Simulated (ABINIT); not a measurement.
The system is LiTaO3.

```
Ta O Li
1.0
     2.57700    1.48783    4.59433
    -2.57700    1.48783    4.59433
     0.00000   -2.97566    4.59433
Ta O Li
2 6 2
Direct
  0.49910 0.49910 0.49910
  0.99910 0.99910 0.99910
  0.13630 0.77357 0.38073
  0.77357 0.38073 0.13630
  0.38073 0.13630 0.77357
  0.88073 0.27357 0.63630
  0.63630 0.88073 0.27357
  0.27357 0.63630 0.88073
  0.21920 0.21920 0.21920
  0.71920 0.71920 0.71920
```

Base run:

- Program: ABINIT 10.8.3 (patched build)
- Functional: LDA
- Potentials or basis: JTH PAW LDA v2.0
- Cutoff: 626 eV
- k mesh: 6 × 6 × 6
- Occupations: fermi-dirac, width 0.05 eV
- Spin: no spin polarisation

Its results: band gap on the k mesh 3.75 eV, indirect (least direct gap 3.77 eV); pressure -6.8 GPa; largest force 0.134 eV/Å.

**Question.** The run is repeated on the same cell with these changes: functional from LDA to PBEsol; potentials or basis from JTH PAW LDA v2.0 to JTH PAW PBE v2.0. What comes out?

**Answer.** Band gap on the k mesh 3.80 eV, indirect (least direct gap 3.82 eV); pressure -0.3 GPa; largest force 0.264 eV/Å.

Caveats: spin-orbit coupling is left out, which moves the levels of the heavy elements; the atomic spheres overlap; the PAW data sets were made with another functional, which shifts forces and pressure a little (some runs).

Wall times with 10 atoms in the input: LDA band structure, 5.6 min; PBEsol band structure, 5.8 min. They ran on one thread of Intel Xeon 6975P-C (Granite Rapids). Launch command: `abinit run.abi > log 2>&1`. Each time covers all that its run computed. The hosts were shared, so the times are rough.
